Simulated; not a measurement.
**TiRh: what symmetry allows forces and stress to be**

```xyz
2
Lattice="3.0022 -0.0064 0.0000 -0.0064 2.9031 0.0000 0.0000 0.0000 3.2760" Properties=species:S:1:pos:R:3 pbc="T T T"
Ti    1.4724    1.2068    1.6380
Rh    0.0255    0.2415    0.0000
```

Method: DFT PBEsol, scalar-relativistic, plane waves, PAW.

Settings: cutoff 420 eV, Γ-centred mesh 12×12×12 on the computed 2-atom cell, Gaussian smearing of 0.10 eV; no spin polarisation.

This distorted cell has space group Pm, with 2 operations.

Question: Without a calculation: in which directions can each atom feel a force?

Answer: A force must be left unchanged by every operation that keeps its atom in place, so it lies in the space that those operations leave fixed. Atoms that the group maps onto each other feel forces of one size.
| atom | site symmetry | operations at the site | equivalent to atom | allowed force (Cartesian) |
| --- | --- | --- | --- | --- |
| Ti1 | m | 2 | 1 | in the plane normal to (0.00, 0.00, 1.00) |
| Rh2 | m | 2 | 2 | in the plane normal to (0.00, 0.00, 1.00) |

That leaves 4 independent force components of 6, tied by 2 conditions that the forces sum to zero, so 2 remain. A relaxation in this cell that keeps the symmetry moves the atoms in these directions alone.

Question: And the stress tensor?

Answer: It must be invariant under the point group, which leaves 4 independent components: yz, xz vanish.

Question: Do the computed values obey this?

Answer: Yes. Forces (eV/Å):
```
Ti1  0.400  1.767  0.000
Rh2 -0.400 -1.767  0.000
```

Stress (GPa, compression positive, xx yy zz yz xz xy): 16.10 5.19 21.23 0.00 0.00 1.42. The program imposes the same operations on density, forces and stress, so this confirms the analysis and is no independent test of the calculation.

The PBEsol single point behind this (2 atoms in its input) took 23 s (wall time) on one thread (processor not recorded). Launch command: `dft run input.yaml --threads 1 --pin off --max-ram 1331MiB --backend cpu --events-out ev --progress --plain --runs-dir out`. The program was a development build.
